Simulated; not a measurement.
The cell comes from COD entry 8000223, which wasn't checked; take it as a given geometry.

PaAs2: DFT, PBE, PAW with the program's default frozen-core files, scalar-relativistic.

```yaml
crystal:
  lattice:
    - [3.968, 0.0, 0.0]
    - [0.0, 3.968, 0.0]
    - [0.0, 0.0, 8.127]
  atoms:
    - { symbol: Pa, position: [0.0, 0.5, 0.735] }
    - { symbol: Pa, position: [0.5, 0.0, 0.265] }
    - { symbol: As, position: [0.0, 0.5, 0.33] }
    - { symbol: As, position: [0.5, 0.0, 0.67] }
    - { symbol: As, position: [0.0, 0.0, 0.0] }
    - { symbol: As, position: [0.5, 0.5, 0.0] }
kpoints:
  mp_grid: { grid: [8, 8, 4] }
  band_path:
    path:
      - [0.0, 0.0, 0.0]
      - [0.0, 0.5, 0.0]
      - [0.5, 0.5, 0.0]
      - [0.0, 0.0, 0.0]
      - [0.0, 0.0, 0.5]
      - [0.0, 0.5, 0.5]
      - [0.5, 0.5, 0.5]
      - [0.0, 0.0, 0.5]
      - [0.0, 0.5, 0.0]
    npoints: 8
scf:
  occupations: { method: fermi_dirac, width: 0.08 }
hamiltonian:
  xc: pbe
  pseudopotentials: { kind: paw }
output:
  forces: true
  stress: true
  eigenvalues: true
  efg: { contact_densities: true }
  populations: true
  bader: true
  dos: { projected: true, de: 0.2, e_range: [-14, 8] }
```

Output:

```
Pa: projections on atomic orbitals take those of the free atom [Xe 4f14 5d10] 5f2 6s2 6p6 6d1 7s2, of charge +0.00 (hamiltonian.pseudopotentials.projection_atoms); the dataset's partial waves leave at most 6.5e-5 of an orbital's norm unspanned inside its sphere
band count auto-derived: 61 (N_el = 86.0; filled up to band 43; 52 by the electrons, moments and atoms)
Pa: output.efg is read without spin–orbit coupling, which moves field gradients at and beside such atoms by some per cent and up to a factor of two; PAW files take it under magnetization.noncollinear and magnetization.spin_orbit
Engine: dft
Pseudopotentials: kind: paw
Pseudopotential: Pa, paw, valence charge 13, recommended cutoff 420 eV (normal)
Pseudopotential: As, paw, valence charge 15, recommended cutoff 420 eV (normal)
Functional definition: PBE
  parameter kappa = 0.804
  parameter beta = 0.06672455060314922
  exchange = pbe_x(kappa = kappa, mu = beta*pi^2/3)
  correlation = pbe_c(beta = beta)
Crystal: 6 atoms, lattice volume = 127.960 Å³
Basis set: ecut = 420 eV, 2499 PW (Γ), exchange–correlation on 54×54×120 points (8 copies of the dense FFT grid, shifted against one another)
Bands: 61, of which v1, the nominal top of the filled ones, is band 43 counted from 1 (42 counted from 0)
Symmetry: 16 space group operations
Space group: P4/nmm (ITA 129), of the structure as read, at distance tolerance 5.0e-5 Å
k-points: 45 of 256
Non-local potential: Pa, projectors of the file, l = 0: 3, l = 1: 2, l = 2: 2, l = 3: 3
Non-local potential: As, projectors of the file, l = 0: 2, l = 1: 2, l = 2: 3, l = 3: 1
PAW form: soft (Blöchl's): semilocal exchange-correlation on the pseudo side does not see the compensation charge
PAW one-centre angular grid: Pa, 590 points (default); XC on 64 Gauss nodes
PAW one-centre angular grid: As, 590 points (default); XC on 64 Gauss nodes
Initial density: superposition of atomic densities (neutral atoms: chi_scale 0, normalization atom), corrected by the library's trained network
Initial wavefunctions: pseudopotential atomic-orbital guess
Functional: x = pbe(κ = 0.804, μ = 0.2195149727645171), c = pbe(β = 0.06672455060314922)
SCF iter   1: F=—  HF=-46725.262656 eV  |F-HF|=—  |Δ(HF+E_count)|=         —  Δρ=8.28e-3  dr2=2.10e-2  ethr=1.77e-3  ⟨swp⟩=5.5  Hψ=10119  notcnv=0  defer=13
preconditioner: auto → Kerker (q_TF=auto, 2.553 Å⁻¹)  [metal: Δε(μ)=0.019 eV  Ē_g=10.358 eV  σ=0.080 eV  W_gap=0.06  n_scr=38 (ndim 8)  ℏωp=21.3 eV  f_vac=0.000  D(μ)=3.93/eV (n_scr^D=30)]
SCF iter   2: F=—  HF=-46725.278503 eV  |F-HF|=—  |Δ(HF+E_count)|=   1.58e-2  Δρ=4.84e-3  dr2=7.41e-3  ethr=2.44e-5  ⟨swp⟩=1.9  Hψ=3391  notcnv=0  defer=11
SCF iter   3: F=—  HF=-46725.288105 eV  |F-HF|=—  |Δ(HF+E_count)|=   9.60e-3  Δρ=5.37e-4  dr2=2.95e-4  ethr=8.62e-6  ⟨swp⟩=2.0  Hψ=4563  notcnv=0  defer=11
SCF iter   4: F=—  HF=-46725.287788 eV  |F-HF|=—  |Δ(HF+E_count)|=   3.16e-4  Δρ=2.40e-4  dr2=4.91e-5  ethr=3.43e-7  ⟨swp⟩=2.0  Hψ=4565  notcnv=0  defer=11
SCF iter   5: F=—  HF=-46725.287825 eV  |F-HF|=—  |Δ(HF+E_count)|=   3.67e-5  Δρ=5.31e-5  dr2=5.26e-6  ethr=5.71e-8  ⟨swp⟩=2.0  Hψ=4575  notcnv=0  defer=11
SCF iter   6: F=—  HF=-46725.287824 eV  |F-HF|=—  |Δ(HF+E_count)|=   7.36e-7  Δρ=2.00e-5  dr2=1.49e-6  ethr=6.11e-9  ⟨swp⟩=2.0  Hψ=4528  notcnv=0  defer=11
SCF iter   7: F=—  HF=-46725.287824 eV  |F-HF|=—  |Δ(HF+E_count)|=   6.02e-9  Δρ=8.57e-6  dr2=2.20e-7  ethr=1.73e-9  ⟨swp⟩=2.0  Hψ=4058  notcnv=0  defer=11
SCF iter   8: F=-46725.287824 eV  HF=-46725.287824 eV  |F-HF|=4.47e-8  |Δ(HF+E_count)|=   1.28e-7  Δρ=3.87e-6  dr2=5.88e-8  ethr=1.16e-10  ⟨swp⟩=5.9  Hψ=9221  notcnv=0
SCF 1 converged in 8 iterations: F = -46725.287824 eV  dr2 = 5.88e-8
  greatest PAW one-centre occupation: 0.999 electrons in one spin orbital (limit 2), on the As atom at site 5 (counted from 0), in its partial waves of l = 2
NSCF: frozen V_eff on 65 k-points
SCF converged after 8 iterations
Free energy (F): -46725.287824 eV
Harris-Foulkes:  -46725.287824 eV  (|F-HF|=4.47e-8)
Internal energy: -46725.201079 eV  (E = F + TS)
E sigma→0 (E₀):  -46725.244452 eV
Entropy (-TS):   -0.086745 eV (-14.457 meV/atom)
Fermi energy:    15.152998 eV
--- Per-component energies (eV) ---
  E_band       = -646.394659
  E_kinetic    = 918.468225
  E_local      = -7468.667885  (includes V_loc(G=0)·N_el)
  E_nonlocal   = -2301.829651
  E_hartree    = 4080.923594
  E_xc         = -792.957314
  E_vxc        = -681.460908  (∫ρ·V_xc dr)
  E_paw        = -32262.067819  (= ΣΔE_a)
  E_vpaw       = 725.252035  (= ΣTr[D̂ρ^β])
  E_aug_tail   = 0.000034  (compensation charges beyond the density's cutoff)
  E_ewald      = -8899.070264
  E_smearing   = -0.086745  (= −TS)
  E_closure    = -0.000000  (closes the sum)
  Σ components = -46725.287824   (vs F -46725.287824, Δ=0.00e0)
--- Forces (eV/Å), atoms counted from 1 ---
  atom   1  Pa     0.00000000     0.00000000    -1.23687797
  atom   2  Pa     0.00000000     0.00000000     1.23687797
  atom   3  As     0.00000000     0.00000000     1.23916125
  atom   4  As     0.00000000     0.00000000    -1.23916125
  atom   5  As     0.00000000     0.00000000     0.00000000
  atom   6  As     0.00000000     0.00000000    -0.00000000
  max |Σ_I F_I| component: 0.00e0 eV/Å
--- Stress (GPa, compression-positive) ---
        6.462106       0.000000       0.000000
        0.000000       6.462106       0.000000
        0.000000       0.000000       5.098716
  P = ⅓ Tr σ = 6.0076 GPa (60.076 kbar)
--- PAW observables at the nuclei: V_zz in 10²¹ V/m², potentials from the cell's mean, atoms counted from 1 ---
  atom   1  Pa V_zz =   +22.198512   η = 0.0000   by run symmetry: allowed
            electrostatic potential = -20814.256805 V   contact ρ = 33737926.451722 e/Å³
  atom   2  Pa V_zz =   +22.198512   η = 0.0000   by run symmetry: allowed
            electrostatic potential = -20814.256805 V   contact ρ = 33737926.451722 e/Å³
  atom   3  As V_zz =   +10.987019   η = 0.0000   by run symmetry: allowed
            electrostatic potential = -4523.665154 V   contact ρ = 235496.382707 e/Å³
  atom   4  As V_zz =   +10.987019   η = 0.0000   by run symmetry: allowed
            electrostatic potential = -4523.665154 V   contact ρ = 235496.382707 e/Å³
  atom   5  As V_zz =   -19.454352   η = 0.0000   by run symmetry: allowed
            electrostatic potential = -4522.891147 V   contact ρ = 235506.367599 e/Å³
  atom   6  As V_zz =   -19.454352   η = 0.0000   by run symmetry: allowed
            electrostatic potential = -4522.891147 V   contact ρ = 235506.367599 e/Å³
--- Band table (eV; the first three rows and the last of 45) ---
  k-point 0: bands = ["-26.9022", "-26.8982", "-20.6530", "-20.6253", "-20.5824", "-20.5493", "-20.5288", "-20.5288", "-20.5082", "-20.5082", "-20.5006", "-20.4635", "-19.8369", "-19.8368", "-19.8183", "-19.8183", "-19.8173", "-19.8173", "-19.7996", "-19.7991", "-19.7777", "-19.7774", "-3.9930", "-3.5469", "-3.4075", "-3.4075", "-3.3617", "-3.3617", "1.7939", "4.1563", "4.7302", "6.9123", "10.8829", "10.8829", "10.9837", "11.7703", "12.1705", "13.5035", "13.5035", "13.7493", "13.7493", "14.3318", "15.2449", "15.4409", "15.7812", "15.9112", "15.9112", "15.9255", "15.9624", "15.9624", "16.0722", "16.4704", "17.1950", "17.1950", "17.2206", "17.2394", "17.2394", "17.4018", "17.7988", "18.0528", "18.1990"]
  k-point 1: bands = ["-26.9017", "-26.8988", "-20.6530", "-20.6253", "-20.5824", "-20.5493", "-20.5288", "-20.5288", "-20.5082", "-20.5082", "-20.5006", "-20.4635", "-19.8369", "-19.8368", "-19.8183", "-19.8183", "-19.8173", "-19.8173", "-19.7996", "-19.7991", "-19.7777", "-19.7773", "-3.9469", "-3.6058", "-3.4009", "-3.4009", "-3.3685", "-3.3685", "1.9095", "3.9513", "4.7767", "6.9130", "10.8665", "10.8933", "10.8933", "12.1309", "12.2671", "13.4219", "13.4219", "13.8306", "13.8306", "14.5194", "14.8479", "15.3060", "15.8240", "15.8468", "15.8468", "15.9435", "16.0470", "16.0678", "16.0678", "16.4711", "16.7244", "16.7244", "17.0787", "17.4597", "17.7188", "17.7188", "17.7434", "18.1933", "18.2225"]
  k-point 2: bands = ["-26.9007", "-26.8998", "-20.6530", "-20.6253", "-20.5824", "-20.5493", "-20.5288", "-20.5288", "-20.5082", "-20.5082", "-20.5006", "-20.4635", "-19.8369", "-19.8368", "-19.8183", "-19.8183", "-19.8173", "-19.8173", "-19.7996", "-19.7991", "-19.7777", "-19.7773", "-3.8759", "-3.6895", "-3.3854", "-3.3854", "-3.3840", "-3.3840", "2.0440", "3.7448", "4.8081", "6.9136", "10.7723", "10.9038", "10.9038", "12.0939", "13.1328", "13.3622", "13.3622", "13.8909", "13.8909", "13.9457", "14.8704", "15.0047", "15.8136", "15.8136", "15.9067", "15.9841", "15.9995", "16.1940", "16.1940", "16.4533", "16.4533", "16.4718", "16.9496", "17.5697", "17.6357", "17.9263", "17.9263", "18.2762", "18.2762"]
  k-point 44: bands = ["-26.8666", "-26.8666", "-20.6090", "-20.6090", "-20.6016", "-20.6016", "-20.5299", "-20.5299", "-20.5061", "-20.5061", "-20.4750", "-20.4750", "-19.8372", "-19.8372", "-19.8190", "-19.8190", "-19.8176", "-19.8176", "-19.7951", "-19.7951", "-19.7747", "-19.7747", "-3.9265", "-3.9265", "-3.8890", "-3.8890", "-3.5069", "-3.5069", "4.4139", "4.4139", "4.4875", "4.4875", "9.0126", "9.0126", "11.8920", "11.8920", "13.0349", "13.0349", "13.9745", "13.9745", "13.9985", "13.9985", "15.5466", "15.5466", "15.8728", "15.8728", "15.9509", "15.9509", "16.0215", "16.0215", "16.0277", "16.0277", "16.4110", "16.4110", "16.5045", "16.5045", "19.0233", "19.0233", "19.5643", "19.5643", "19.7510"]
--- Löwdin populations: 6 sites ---
  site symbol       q [e]
     0     Pa     13.2963
     1     Pa     13.2963
     2     As     14.8824
     3     As     14.8824
     4     As     14.7420
     5     As     14.7420
  spilling = 0.001845 (of n_electrons = 86.000000)
--- Bader charges: 6 sites ---
  site symbol  charge [e]  shift [e]
     0     Pa      1.6503     0.0000
     1     Pa      1.6503     0.0000
     2     As     -1.1058     0.0000
     3     As     -1.1058     0.0000
     4     As     -0.5445     0.0000
     5     As     -0.5445     0.0000
  estimated error of the sums over rays = 5.0e-4 e
```

populations.tsv:

```
# site	symbol	l	j	q
# orbitals = lowdin
# n_electrons = 86.000000
# spilling = 0.001845
# projection_atom_Pa: [Xe 4f14 5d10] 5f2 6s2 6p6 6d1 7s2
0	Pa	0_6S	-	1.910103
0	Pa	0_7S	-	0.510309
0	Pa	1_6P	-	5.947401
0	Pa	2_6D	-	3.149335
0	Pa	3_5F	-	1.779116
1	Pa	0_6S	-	1.910103
1	Pa	0_7S	-	0.510309
1	Pa	1_6P	-	5.947401
1	Pa	2_6D	-	3.149335
1	Pa	3_5F	-	1.779116
2	As	0_4S	-	1.480803
2	As	1_4P	-	3.405702
2	As	2_3D	-	9.995927
3	As	0_4S	-	1.480803
3	As	1_4P	-	3.405702
3	As	2_3D	-	9.995927
4	As	0_4S	-	1.547805
4	As	1_4P	-	3.196893
4	As	2_3D	-	9.997282
5	As	0_4S	-	1.547805
5	As	1_4P	-	3.196893
5	As	2_3D	-	9.997282
```

bader_charges.tsv:

```
# site	symbol	x_ang	y_ang	z_ang	partial_charge_e	electrons	volume_ang3	relative_density_drop	shared_charge_e	partial_wave_shift_e
# quadrature_error_electrons = 5.0e-4
0	Pa	0.0000	1.9840	5.9733	1.65032	89.34968	20.26	-	1.65032	0.00001
1	Pa	1.9840	0.0000	2.1537	1.65032	89.34968	20.26	-	1.65032	0.00001
2	As	0.0000	1.9840	2.6819	-1.10580	34.10580	25.01	-	-1.10580	0.00001
3	As	1.9840	0.0000	5.4451	-1.10580	34.10580	25.01	-	-1.10580	0.00001
4	As	0.0000	0.0000	0.0000	-0.54451	33.54451	18.71	-	-0.54451	0.00000
5	As	1.9840	1.9840	0.0000	-0.54452	33.54452	18.71	-	-0.54452	0.00000
```

Where the f shell is localised, expect the real compound to differ from this run without U.

Run time: the run behind this (6 atoms in its input) took 47 s (wall time) on 2 threads (processor not recorded). The program was a development build.
